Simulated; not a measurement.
# WB2 (B2W-type): zero-pressure volume and bulk modulus with r²SCAN + D3(BJ)-ATM

An exercise on one series of results from a longer session: the logs are not shown, and one member is left open.

Program: an electronic-structure code. Level of theory: DFT r²SCAN + D3(BJ)-ATM, scalar-relativistic, plane waves, PAW. These are calculated values, not measurements.

1 further run of the same task is left out (set aside as unsound or not needed). Runs told in other sessions of the task aren't counted.

### The structure to begin with

Symmetry: P6/mmm, No. 191, hexagonal system. Conventional cell: a = 2.933 Å, b = 2.933 Å, c = 3.234 Å, α = 90.00°, β = 90.00°, γ = 120.00°. B (site symmetry -6m2) is surrounded by 3 B at 1.69 Å and 6 W at 2.34 Å. W (site symmetry 6/mmm) has 12 B at 2.34 Å in its first shell of neighbours.

As a file:

```cif
data_structure
_symmetry_space_group_name_H-M 'P6/mmm'
_symmetry_Int_Tables_number 191
_cell_length_a 2.9330
_cell_length_b 2.9330
_cell_length_c 3.2336
_cell_angle_alpha 90.000
_cell_angle_beta 90.000
_cell_angle_gamma 120.000
_cell_volume 24.09
loop_
_atom_site_label
_atom_site_type_symbol
_atom_site_symmetry_multiplicity
_atom_site_Wyckoff_symbol
_atom_site_fract_x
_atom_site_fract_y
_atom_site_fract_z
_atom_site_occupancy
B1 B 2 d 0.33333 0.66667 0.50000 1
W1 W 1 a 0.00000 0.00000 0.00000 1
```

An earlier run on this cell at PBE gave 38.72 GPa at 8.030 Å³/atom (10×10×8 mesh), no gap. The cell is compressed at this level.

Set-up of the first run:

Input file input.yaml:

```yaml
crystal:
  lattice:
    - [2.9329958584, 0.0, 0.0]
    - [-1.4664979292, 2.5400489226, 0.0]
    - [0.0, 0.0, 3.2336311512]
  atoms:
    - { symbol: B, position: [0.3333333333, 0.6666666667, 0.5] }
    - { symbol: B, position: [0.6666666667, 0.3333333333, 0.5] }
    - { symbol: W, position: [0.0, 0.0, 0.0] }
basis:
  ecutwfc: 500
  ecutrho_ratio: 4
kpoints:
  mp_grid: { grid: [10, 10, 8] }
hamiltonian:
  xc: r2scan
  dispersion: d3bjatm
scf:
  occupations: { method: gaussian, width: 0.05 }
output:
  forces: true
  stress: true
  eigenvalues: true
relax:
  f_tol: 0.02
  max_steps: 40
  cell: { stress_tol: 0.2, fix: [volume] }
```

Command:

```console
dft run input.yaml --threads 4 --pin off --max-ram 8192MiB --backend cpu --events-out ev --progress --plain --runs-dir out
```

Steps of the session up to this table: At the given cell; Stepping to 8.994 Å³/atom; Stepping to 8.685 Å³/atom; Stepping to 8.690 Å³/atom; Volume × 0.98 of the new zero; Volume × 1.02 of the new zero; Volume × 0.96 of the new zero; Volume × 1.04 of the new zero.

One table of the session follows, with a row left open; its other results are not shown here.

It belongs to the step «Energy and pressure against volume». 

| volume (Å³/atom) | energy (meV/atom) | pressure (GPa) |
| --- | --- | --- |
| 8.343 | 15.78 | 15.10 |
| 8.516 | ? | ? |
| 8.690 | 0.00 | -0.04 |
| 8.864 | 3.64 | -6.51 |
| 9.038 | 13.93 | -12.30 |

**Question.** Estimate the row for volume (Å³/atom) = 8.516.

Worked estimate for «energy (meV/atom)». A straight line through the neighbours (8.343, 15.78) and (8.690, 0.00) gives 15.78 + (0.00 − 15.78) × (8.516 − 8.343) / (8.690 − 8.343) = 7.91; a parabola fitted to 3 rows on both sides gives 4.08.

**Answer.** energy (meV/atom): 3.78; pressure (GPa): 7.13. In «energy (meV/atom)» the line misses by +4.13 and the parabola by +0.30.

Timing: 9 of the runs behind this (inputs of 3 atoms) took 2.5 to 4.9 s of wall time each (median 4.7 s), on 4 threads of Arm Neoverse V2. Of these: PBE fixed-volume relaxation, 4.7 s. The hosts were shared with other jobs. The program was a development build.
